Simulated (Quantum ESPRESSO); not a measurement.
A calculation with Quantum ESPRESSO 7.5 of Sn2Ir (native input, structure typed inline):

File pw.in:

```
&CONTROL
  calculation = 'scf'
  prefix = 'pwscf'
  outdir = './tmp'
  pseudo_dir = './pseudo'
  tprnfor = .true.
  tstress = .true.
  disk_io = 'low'
/
&SYSTEM
  ibrav = 0
  nat = 3
  ntyp = 2
  ecutwfc = 68
  ecutrho = 544
  nbnd = 30
  occupations = 'smearing'
  smearing = 'fd'
  degauss = 0.00367493
/
&ELECTRONS
  conv_thr = 6d-10
  electron_maxstep = 120
  mixing_beta = 0.5
/
ATOMIC_SPECIES
Ir   192.2170 ir_pbesol_v1.2.uspp.F.UPF
Sn   118.7100 sn_pbesol_v1.4.uspp.F.UPF
CELL_PARAMETERS angstrom
   0.0000000000    3.1690000000    3.1690000000
   3.1690000000    0.0000000000    3.1690000000
   3.1690000000    3.1690000000    0.0000000000
ATOMIC_POSITIONS crystal
Ir     0.0000000000    0.0000000000    0.0000000000
Sn     0.7500000000    0.7500000000    0.7500000000
Sn     0.2500000000    0.2500000000    0.2500000000
K_POINTS automatic
7 7 7 0 0 0
```

The input pp_density.in:

```
&INPUTPP
  prefix = 'pwscf'
  outdir = './tmp'
  filplot = 'density.dat'
  plot_num = 0
/
&PLOT
  nfile = 1
  filepp(1) = 'density.dat'
  iflag = 3
  output_format = 6
  fileout = 'density.cube'
/
```

Contents of pp_potential.in:

```
&INPUTPP
  prefix = 'pwscf'
  outdir = './tmp'
  filplot = 'potential.dat'
  plot_num = 11
/
&PLOT
  nfile = 1
  filepp(1) = 'potential.dat'
  iflag = 3
  output_format = 6
  fileout = 'potential.cube'
/
```

Potentials or basis: GBRV 1.5 PBEsol.

Launch:

```sh
$ OMP_NUM_THREADS=1 mpirun -n 2 pw.x -nk 2 -in pw.in > pw.out
$ OMP_NUM_THREADS=1 mpirun -n 1 pp.x -in pp_density.in > pp_density.out
$ OMP_NUM_THREADS=1 mpirun -n 1 pp.x -in pp_potential.in > pp_potential.out
```

Task: Write the same calculation in another form: ASE script, structure from a POSCAR.

Result: As run:

File run.py:

```python
import numpy as np
from ase.calculators.espresso import Espresso, EspressoProfile
from ase.io import read

atoms = read('POSCAR')

input_data = {
    'control': {'calculation': 'scf', 'prefix': 'pwscf', 'outdir': './tmp', 'tprnfor': True, 'tstress': True, 'disk_io': 'nowf'},
    'system': {'ecutwfc': 68.0, 'ecutrho': 544.0, 'nbnd': 30, 'occupations': 'smearing', 'smearing': 'fd', 'degauss': 0.00367493},
    'electrons': {'conv_thr': 6e-10, 'electron_maxstep': 120, 'mixing_beta': 0.5},
}
pseudopotentials = {'Sn': 'sn_pbesol_v1.4.uspp.F.UPF', 'Ir': 'ir_pbesol_v1.2.uspp.F.UPF'}
profile = EspressoProfile(command='mpirun -n 2 pw.x -nk 2', pseudo_dir='pseudo')
dft = Espresso(profile=profile, input_data=input_data, pseudopotentials=pseudopotentials, kpts=(7, 7, 7), koffset=(0, 0, 0))
atoms.calc = dft

print(f'energy {atoms.get_potential_energy():.8f} eV')
print('forces (eV/A)')
print(np.round(atoms.get_forces(), 6))
print('stress (eV/A^3, Voigt)')
print(np.round(atoms.get_stress(), 8))
print(f'Fermi level {dft.get_fermi_level():.4f} eV')
```

The input POSCAR:

```
Sn2Ir
1.0
    0.0000000000      3.1690000000      3.1690000000
    3.1690000000      0.0000000000      3.1690000000
    3.1690000000      3.1690000000      0.0000000000
Ir Sn
1 2
Direct
    0.0000000000      0.0000000000      0.0000000000
    0.7500000000      0.7500000000      0.7500000000
    0.2500000000      0.2500000000      0.2500000000
```

Potentials or basis: GBRV 1.5 PBEsol.

Command:

```bash
$ OMP_NUM_THREADS=1 python run.py
```

Both were run:

|  | native input, structure typed inline | ASE script, structure from a POSCAR |
| --- | --- | --- |
| Pressure | 0.0 GPa | 0.0 GPa |
| Band gap on the k mesh | none (metal or under the smearing width) | none (metal or under the smearing width) |

Keys that steer only the numerical path or the files written may differ.

Timing: of two timed runs behind this (PBEsol single point; inputs of 3 atoms), the shorter took 49 s of wall time and the longer 60 s, on 2 MPI ranks of AMD EPYC 7R43 (Zen 3). The hosts were shared with other jobs, which can slow a run.
